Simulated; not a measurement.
**How much do the gradients of Ag2P2PbO7 depend on the method?**

Cell: a COD entry, its atoms then relaxed with PBE in this cell.

```cif
data_Ag2P2PbO7
_symmetry_space_group_name_H-M 'P-1'
_symmetry_Int_Tables_number 2
_cell_length_a 5.5020
_cell_length_b 7.0080
_cell_length_c 10.0180
_cell_angle_alpha 106.630
_cell_angle_beta 93.890
_cell_angle_gamma 110.680
loop_
_atom_site_label
_atom_site_type_symbol
_atom_site_symmetry_multiplicity
_atom_site_Wyckoff_symbol
_atom_site_fract_x
_atom_site_fract_y
_atom_site_fract_z
Ag1 Ag 2 i 0.0876 0.7674 0.0239
Ag3 Ag 2 i 0.6636 0.8991 0.1998
P5 P 2 i 0.5090 0.6332 0.8363
P7 P 2 i 0.7330 0.8482 0.6331
Pb Pb 2 i 0.1425 0.6322 0.3727
O11 O 2 i 0.9750 0.7925 0.6583
O13 O 2 i 0.6280 0.4589 0.8122
O15 O 2 i 0.6855 0.8411 0.9557
O17 O 2 i 0.6245 0.8001 0.4783
O19 O 2 i 0.4927 0.6904 0.6887
O21 O 2 i 0.2168 0.5430 0.8501
O23 O 2 i 0.7806 0.0825 0.7257
```

One atom of each set is listed.

First run. Computed with an electronic-structure code: DFT, PBE, plane waves and PAW, scalar-relativistic, 420 eV cutoff, Γ-centred 5×4×3 k-points, Fermi–Dirac smearing 0.02 eV.

```json
{"site": "Ag1", "V_zz (10²¹ V/m²)": "-5.66", "η": "0.48"}
{"site": "Ag3", "V_zz (10²¹ V/m²)": "8.23", "η": "0.50"}
{"site": "P5", "V_zz (10²¹ V/m²)": "5.45", "η": "0.20"}
{"site": "P7", "V_zz (10²¹ V/m²)": "5.66", "η": "0.46"}
{"site": "Pb", "V_zz (10²¹ V/m²)": "-11.08", "η": "0.29"}
{"site": "O11", "V_zz (10²¹ V/m²)": "7.65", "η": "0.61"}
{"site": "O13", "V_zz (10²¹ V/m²)": "8.70", "η": "0.55"}
{"site": "O15", "V_zz (10²¹ V/m²)": "8.51", "η": "0.27"}
{"site": "O17", "V_zz (10²¹ V/m²)": "8.30", "η": "0.44"}
{"site": "O19", "V_zz (10²¹ V/m²)": "12.63", "η": "0.57"}
{"site": "O21", "V_zz (10²¹ V/m²)": "8.33", "η": "0.46"}
{"site": "O23", "V_zz (10²¹ V/m²)": "8.19", "η": "0.43"}
```

Second run. The same atoms and settings, except that the functional is r2SCAN and the cutoff is 500 eV.

(1) Given the first result, estimate the second.

## Answers

(1) 

| site | V_zz | η | change of V_zz |
| --- | --- | --- | --- |
| Ag1 | -6.75 | 0.45 | -1.09 |
| Ag3 | 9.42 | 0.54 | +1.19 |
| P5 | 5.73 | 0.21 | +0.28 |
| P7 | 5.93 | 0.46 | +0.27 |
| Pb | -12.52 | 0.23 | -1.44 |
| O11 | 7.92 | 0.54 | +0.27 |
| O13 | 8.92 | 0.54 | +0.22 |
| O15 | 8.67 | 0.26 | +0.16 |
| O17 | 8.40 | 0.41 | +0.10 |
| O19 | 12.81 | 0.57 | +0.18 |
| O21 | 8.52 | 0.41 | +0.19 |
| O23 | 8.43 | 0.40 | +0.24 |

The largest change of V_zz is on Pb, from -11.08 to -12.52. In per cent, |V_zz| changes by +14 to +19 on Ag, +5 on P, +13 on Pb, +1 to +4 on O (all sites that start above 0.5).

Spin–orbit coupling is left out, which by the program's warning shifts gradients at and beside heavy atoms such as Pb by some per cent, and by up to a factor of two.
For the second run: The largest force is 0.7 eV/Å, so the atoms aren't at the calculated equilibrium and relaxing them would move these values.

Timing: of two timed runs behind this (inputs of 24 atoms), the shorter took 70 s of wall time and the longer 2.7 min, on 4 threads of Arm Neoverse V2. Launch command: `dft run input.yaml --threads 4 --pin off --max-ram 8192MiB --backend cpu --events-out ev --progress --plain --runs-dir out`. The hosts were shared, and the program was a development build.
